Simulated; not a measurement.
## TaC: how the free axis answers a strain

TaC, Fm-3m, a = 4.475 Å. The program: PBE, PAW, 420 eV, Γ-centred 16×16×12 mesh on 4 atoms, Gaussian smearing 0.10 eV; no spin polarisation. Series: biaxial strain in the a-b plane, c and atoms relaxed; x is the strain in per cent. The axes a, b, c are those of the computed cell (3.165, 3.165, 4.475 Å), along [1 1 0], [-1 1 0], [0 0 1] of the cell named above. y is the change of c in per cent of 4.475 Å.

```
x (%) y (%)
 -6.0   2.19
 -4.0      ?
 -2.0   0.74
  0.0   0.00
  2.0  -0.68
  4.0  -1.38
  6.0  -1.90
```

**Question.** Fit y = c1 x + c2 x² to the other rows, say what c1 measures, and predict the missing y.

**Answer.** Least squares on the rows shown. y = −0.3452 x + 0.003712 x². With no stress along c, c1 = −2C12/C11 = -0.345. With a term in x³ added, the coefficient of x becomes -0.3652, 6 % more, which shows how far this figure hangs on the form. At x = -4.0 the fit asked for gives 1.44 %. The run gave 1.44 %, the same to the digits shown.

Spin–orbit coupling is left out, which can shift energies with elements as heavy as these.

Wall time of the runs with 4 atoms in the input, where recorded: PBE single point, 9.2 s on one thread of Intel Xeon Platinum 8488C (Sapphire Rapids); PBE cell relaxation (6 runs), 83 s to 1.9 min each on one thread of Arm Neoverse V2. Each time covers all that its run computed. The hosts were shared, and the program was a development build.
